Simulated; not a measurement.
A 5-atom cell of BaCd2P2 (P-3m1) from a materials database, relaxed with r2SCAN, was run in a PAW code under altered settings. All numbers are computed, without spin polarisation but where a row says otherwise.

```
Ba Cd P
1.0
     4.42422    0.00000    0.00000
    -2.21211    3.83148    0.00000
     0.00000    0.00000    7.59715
Ba Cd P
1 2 2
Direct
  0.00000 0.00000 0.00000
  0.66667 0.33333 0.36947
  0.33333 0.66667 0.63053
  0.66667 0.33333 0.73254
  0.33333 0.66667 0.26746
```

The base run's other keys:
```yaml
kpoints:
  mp_grid: { grid: [6, 6, 2] }
hamiltonian:
  xc: hse06
scf:
  occupations: { method: fixed }
  n_extra_bands: 5
```

It takes 19 iterations with 2527 plane waves at 420 eV and 14 k points, and leaves a mean stress of -0.13 GPa. The gap over this mesh is 1.479 eV. It ran on 4 threads of Arm Neoverse V1, on a shared host.

Outcomes, with energy and stress as changes against the base:
```
                                 setting    outcome  ΔF (meV/atom)  Δ mean stress (GPa)  gap on the mesh (eV)  iterations  wall time
PBE hybrid, exx coeff 0.1, omega 0.3 1/Å  converged              –                 +0.5                 0.990          16       42 s
       scf.occupations: fermi_dirac 0.05  converged            0.0                  0.0                 1.479          18       47 s
```
A dash marks a value that wasn't obtained or can't be compared. Stress is positive in compression. The base took 46 s. The base's mesh is coarse for a hybrid, so its own values aren't converged.

- PBE hybrid, exx coeff 0.1, omega 0.3 1/Å. That is 10 % exact exchange, screened with ω = 0.3 1/Å, against HSE06's 25 % screened at 0.208 1/Å. The mean stress moves by +0.5 GPa and the gap on the mesh by -0.490 eV (to 0.990). Totals of different functionals aren't comparable.

Within 1 meV an atom, 0.1 GPa and 0.005 eV of the base stay: scf.occupations: fermi_dirac 0.05.

Spin-orbit coupling is left out.

The program warns that its thresholds are loose for a hybrid's stress.

The meshes of the hybrids are coarse, so their gaps aren't converged to the digits shown.
